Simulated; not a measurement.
# H3OF — 17O NMR of the central transition

Cell: an entry of the Crystallography Open Database (COD), its atoms then relaxed with PBE in this cell.

Space group Pnma (No. 62); a = 6.2100, b = 4.1720, c = 6.1950 Å.

```
site  Wyckoff  site symmetry       x       y       z
  H1       8d              1  0.3883  0.4540  0.2647
  H9       4c            .m.  0.3027  0.2500  0.0476
   O       4c            .m.  0.4138  0.2500  0.1728
   F       4c            .m.  0.3518  0.7500  0.3771
```

One atom of each set is listed.

Method: Kohn–Sham DFT, PBE, plane waves and PAW, scalar-relativistic, 420 eV cutoff, Γ-centred 4×5×4 k-points, Fermi–Dirac smearing 0.02 eV.

17O has I = 5/2 and Q = -25.58 mb (Pyykkö 2018); at 23.5 T its Larmor frequency is ν₀ = 135.7 MHz. Only the quadrupole interaction is simulated: positions count from each site's isotropic chemical shift, and J coupling is left out, as are shift anisotropy and dipolar coupling, which fast spinning averages.

Simulated pattern of one O site (fast magic-angle spinning, Gaussian broadening 0.3 kHz):

(offset (kHz), height): (-5.957, 0), (-5.815, 1), (-5.674, 3), (-5.532, 5), (-5.391, 6), (-5.249, 6), (-5.108, 6), (-4.966, 6), (-4.825, 6), (-4.684, 7), (-4.542, 7), (-4.401, 7), (-4.259, 7), (-4.118, 7), (-3.976, 8), (-3.835, 13), (-3.693, 37), (-3.552, 74), (-3.410, 81), (-3.269, 66), (-3.128, 54), (-2.986, 49), (-2.845, 46), (-2.703, 44), (-2.562, 43), (-2.420, 42), (-2.279, 42), (-2.137, 43), (-1.996, 44), (-1.854, 45), (-1.713, 47), (-1.572, 50), (-1.430, 55), (-1.289, 62), (-1.147, 76), (-1.006, 99), (-0.864, 100), (-0.723, 54), (-0.581, 12), (-0.440, 1)

Problem. Which |C_Q| and η does the pattern imply?

Solution. The pattern spans 4.95 kHz before broadening and its centre of gravity is at -2.28 kHz, which fixes P_Q; the places of the horns and steps fix η. That gives P_Q = 7.19 MHz, |C_Q| = 7.18 MHz and η = 0.03. The sign of C_Q can't be read from the pattern.

At O V_zz stands upright on the plane through its three neighbours (within 1°).

The relaxation (6 steps) took 28 s of wall time (28 s of CPU time) and 0.53 GiB at its peak, on 1 thread of Intel Xeon 6975P-C (Granite Rapids) (x86_64; 32 cores open to the job, memory cap 3.0 GiB, no GPU), a shared host with a load of 0.3 a core.
